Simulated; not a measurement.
# MnBi2Te4, several self-consistent solutions

```xyz
14
Lattice="4.3337 2.5021 27.2735 -2.1669 1.2510 13.6368 0.0000 -2.5021 13.6368" Properties=species:S:1:pos:R:3 pbc="T T T"
Mn    0.0000    0.0000    0.0000
Bi    0.0000    0.0000   17.3828
Bi    0.0000    0.0000   23.5275
Te    0.0000    0.0000    5.4533
Te    0.0000    0.0000   35.4570
Te    0.0000    0.0000   12.0440
Te    0.0000    0.0000   28.8663
Mn    2.1669    1.2510   13.6368
Bi    2.1669    1.2510   31.0196
Bi    2.1669    1.2510   37.1643
Te    2.1669    1.2510   19.0901
Te    2.1668    1.2510   49.0937
Te    2.1669    1.2510   25.6808
Te    2.1669    1.2510   42.5031
```

Computed with plane-wave PAW DFT: r2SCAN, 500 eV cutoff, 3×6×6 Γ-centred mesh, fermi-dirac occupations of width 0.050 eV. The atoms are fixed and numbered as listed; spin is collinear, without spin-orbit coupling.

Different starts of the self-consistent cycle ended in different solutions. Their moments in μB:

| state | Mn1 | Mn8 | other atoms together | size of the net moment a cell |
| --- | --- | --- | --- | --- |
| A | 4.49 | -4.49 | 0.00 | 0.00 |
| B | 4.51 | 4.51 | 0.33 | 10.00 |
| C | 0.00 | 0.00 | 0.00 | 0.00 |

Site moments are taken in small spheres that don't touch (radius about 0.4 of the atom's shortest bond), so those of the magnetic atoms read low, and they needn't add up to the net moment. State C was run without spin polarisation.

Question: Rank the states by energy at zero smearing.

Answer: State B (parallel moments) comes first by a margin too small to trust; A (antiparallel, compensated) lies 0.5 meV above it, C (without moments) lies 532 meV above it, all counted an atom of the cell. The two lowest differ by only 3.6 meV for each atom with a column above, which mesh or functional could overturn.

Question: Which states have a gap on the mesh, and what pressure does each exert on this cell?

Answer: A: gap 0.77 eV, 0.7 GPa; B: gap 0.74 eV, 0.7 GPa; C: no gap, -2.5 GPa (positive in compression). Moments take up room: without them the pressure is lower, so that state wants a smaller cell.

Question: What does magnetism gain here?

Answer: 532 meV an atom of the cell, or 3726 meV for each Mn atom, against state C, which has none. A run without spin would miss this and give wrong energies and forces. That state isn't the paramagnet, which keeps its moments, so this is no ordering energy.

The cell is that of a Crystallography Open Database entry, unchanged but doubled along one cell vector so that moments can oppose.

Caveats: only orders that fit this cell and collinear spins were tried, so the true order may need a larger cell or canted moments; atoms and cell are not relaxed, and each state would relax in its own way; the k mesh is coarse, so differences of a few meV are uncertain where a state is a metal; one start a pattern, so a lower state of the same pattern may exist; the nearest magnetic atoms form triangles, which frustrates antiparallel coupling, so the true order may be non-collinear or need another cell.
